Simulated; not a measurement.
GaIr: what symmetry allows forces and stress to be

```
CELL_PARAMETERS angstrom
3.00400 0.00000 0.00000
0.00000 3.00400 0.00000
0.00000 0.00000 3.00400
ATOMIC_POSITIONS crystal
Ga 0.00000 0.00000 0.07490
Ir 0.50000 0.50000 0.50000
```

Level of theory: DFT PBEsol, scalar-relativistic, plane waves, PAW.

Plane waves to 420 eV, a k mesh through Γ of 12×12×12 on the computed 2-atom cell and Gaussian smearing (0.10 eV); no spin polarisation.

This distorted cell has space group P4mm, with 8 operations.

Task: Without a calculation: in which directions can each atom feel a force?

Result: A force must be left unchanged by every operation that keeps its atom in place, so it lies in the space that those operations leave fixed. Atoms that the group maps onto each other feel forces of one size.
```csv
atom,site symmetry,operations at the site,equivalent to atom,allowed force (Cartesian)
Ga1,4mm,8,1,"along (0.00, 0.00, 1.00)"
Ir2,4mm,8,2,"along (0.00, 0.00, 1.00)"
```

That leaves 2 independent force components of 6, tied by 1 condition that the forces sum to zero, so 1 remains. A relaxation in this cell that keeps the symmetry moves the atoms in these directions alone.

Task: And the stress tensor?

Result: It must be invariant under the point group, which leaves 2 independent components: yz, xz, xy vanish; xx = yy.

Task: Do the computed values obey this?

Result: Yes. Forces (eV/Å):
```
Ga1  0.000  0.000 -1.510
Ir2  0.000  0.000  1.510
```

Stress (GPa, compression positive, xx yy zz yz xz xy): 10.12 10.12 6.10 0.00 0.00 0.00. The program imposes the same operations on density, forces and stress, so this confirms the analysis and is no independent test of the calculation.

Spin–orbit coupling is left out, which can shift energies with elements as heavy as these.

Timing: the PBEsol single point behind this (2 atoms in its input) took 4.1 s on one thread (processor not recorded). The command was `dft run input.yaml --threads 1 --pin off --max-ram 1331MiB --backend cpu --events-out ev --progress --plain --runs-dir out`. The program was a development build.
